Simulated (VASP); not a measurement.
Write the native input for VASP 6.6.1 that does the following.

```yaml
Task: relaxation of cell and atoms
Functional: PBE
Potentials_or_basis: VASP PAW PBE potentials, release 64 (P, Ru)
Cutoff: 300 eV
k_mesh: 4 × 6 × 3
Occupations: methfessel-paxton, width 0.1 eV
Spin: no spin polarisation
Further_INCAR_settings: ALGO = Normal; EDIFF = 1e-07; IBRION = 2; EDIFFG = -0.005; NSW = 90; ISIF = 3
```

The structure of PRu lies in POSCAR:

```
PRu                                     
1.0
    5.5473182946     -0.0000000000      0.0000000000
   -0.0000000000      3.1305739113      0.0000000000
    0.0000000000      0.0000000000      6.2404005834
  P               Ru            
     4     4
Direct
     0.6913129167311158    0.2500000000000000    0.0633152724409058
     0.3086870832688839    0.7500000000000000    0.9366847275590944
     0.1913129167311159    0.2500000000000000    0.4366847275590941
     0.8086870832688842    0.7500000000000000    0.5633152724409056
     0.4878855627518354    0.2500000000000000    0.7057985840782089
     0.5121144372481644    0.7500000000000000    0.2942014159217914
     0.9878855627518356    0.2500000000000000    0.7942014159217911
     0.0121144372481646    0.7500000000000000    0.2057985840782087
```

The cell is a database's computed one.

The input as run:

INCAR

```
SYSTEM = PRu
PREC = Accurate ; ENCUT = 300
EDIFF = 1E-7 ; ISMEAR = 1
SIGMA = 0.1 ; LREAL = .False.
LASPH = .True. ; NELM = 80
ALGO = Normal ; ISIF = 3
LWAVE = .False. ; LCHARG = .False.
GGA = PE ; IBRION = 2
NSW = 90 ; EDIFFG = -0.005
KPAR = 4
```

KPOINTS

```
Automatic mesh
0
Gamma
  4 6 3
  0 0 0
```

Potentials or basis: VASP PAW PBE potentials, release 64 (P, Ru).

Launch:

```console
$ cat potpaw_PBE.64/P/POTCAR potpaw_PBE.64/Ru/POTCAR > POTCAR
$ mpirun -np 4 vasp_std > vasp.out
```

It gave:

| Quantity | Value |
| --- | --- |
| Energy gained by relaxing | 0.0 meV/atom |
| Ionic steps | 7 |
| Pressure after relaxing | 0.0 GPa |
| Band gap on the k mesh | none (metal or under the smearing width) |

Caveat: the cutoff is under 1.25 times the usual one of these potentials, so pressure, stress and relaxed cells hold a basis-set (Pulay) error.

It took 65 s on 4 MPI ranks on AMD EPYC 7R43 64-Core Processor (Zen 3), with other jobs on the host, peak memory 0.14 GiB a rank.
